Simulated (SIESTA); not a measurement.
TiS2:

```xyz
3
Lattice="3.4120 0.0000 0.0000 -1.7060 2.9549 0.0000 0.0000 0.0000 5.6950" Properties=species:S:1:pos:R:3 pbc="T T T"
Ti    0.0000    0.0000    0.0000
S     1.7060    0.9850    4.2713
S     0.0000    1.9699    1.4238
```

Base run:

| Property | Result |
| --- | --- |
| Program | SIESTA 5.4.2 |
| Functional | vdW-DF-cx |
| Potentials or basis | PseudoDojo 0.4 standard (PBE files) |
| Basis | DZP (energy shift 0.002 Ry) |
| Grid cutoff | 800 Ry |
| Energy shift | 0.002 Ry |
| k mesh | 9 × 9 × 5 |
| Occupations | fermi-dirac, width 0.05 eV |
| Spin | no spin polarisation |

Its results: band gap on the k mesh none (metal or under the smearing width); pressure -1.6 GPa; largest force 0.118 eV/Å.

Q: The run is repeated on the same cell with these changes: functional from vdW-DF-cx to RPBE. What comes out?

A: Band gap on the k mesh none (metal or under the smearing width); pressure 3.7 GPa; largest force 0.166 eV/Å.

Caveats: semicore shells carry a single zeta, which can move pressures by several GPa and volumes by a few percent; the potentials were made for another functional, which shifts forces and pressure; the basis of atomic orbitals isn't converged, which shifts pressures, moduli and gaps.

Wall time of the runs with 3 atoms in the input: RPBE band structure, 73 s; vdW-DF-cx band structure, 99 s. They ran on one thread of Intel Xeon Platinum 8488C (Sapphire Rapids). Launch command of the longer: `siesta < TiS2.fdf > TiS2.out 2>&1`. Each time covers all that its run computed. The hosts were shared with other jobs.
